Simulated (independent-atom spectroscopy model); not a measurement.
Simulated survey. Each area is atoms × Dirac-Hartree-Slater cross section × dipole angular factor (unpolarised light) × TPP-2M mean free path, with flat transmission and tabulated elemental binding energies, so there are no chemical shifts. The TPP-2M gap parameter is set to 0, which shortens the paths if the solid is an insulator. Listed are full shells bound by more than 14 eV, with kinetic energy above 150 eV and area above 1 % of the strongest (a doublet is listed only if both partners pass the cuts on binding and kinetic energy, and then whole if its stronger partner passes 1 %); Auger lines and the 2s levels of N, O and F are left out, and shallow levels are bands in real solids. Conditions: photon energy 1253.6 eV, 54.7° between source and analyser; density 7.174 g/cm³.

Problem. Which composition gives this spectrum?

```csv
binding energy (eV),relative intensity
16.8,3.2
19.3,1.6
34.3,1.6
50.9,4.3
55.7,2.2
87.1,2.0
102.5,27.7
105.3,19.1
196.0,17.5
205.8,8.2
274.7,6.7
335.2,31.3
340.5,21.5
532.0,31.7
532.3,18.0
559.9,8.6
671.6,5.6
836.0,100.0
853.0,66.9
```

In this model the signal per atom, relative to the largest, is 1.00 for the peak at 836.0, 0.627 for the peak at 335.2, 0.158 for the peak at 532.0.

A. LaPdO₃
B. La₄PdO₇
C. La₂PdO₄
D. LaPd₂O₄

Solution. C. Assignments: 16.8 La 5p3/2, 19.3 La 5p1/2, 34.3 La 5s, 50.9 Pd 4p3/2, 55.7 Pd 4p1/2, 87.1 Pd 4s, 102.5 La 4d5/2, 105.3 La 4d3/2, 196.0 La 4p3/2, 205.8 La 4p1/2, 274.7 La 4s, 335.2 Pd 3d5/2, 340.5 Pd 3d3/2, 532.0 O 1s, 532.3 Pd 3p3/2, 559.9 Pd 3p1/2, 671.6 Pd 3s, 836.0 La 3d5/2, 853.0 La 3d3/2. Intensity over signal per atom gives La 100.0/1.00 ≈ 100, Pd 31.3/0.627 ≈ 50, O 31.7/0.158 ≈ 200, in the ratio 2 : 1 : 4.
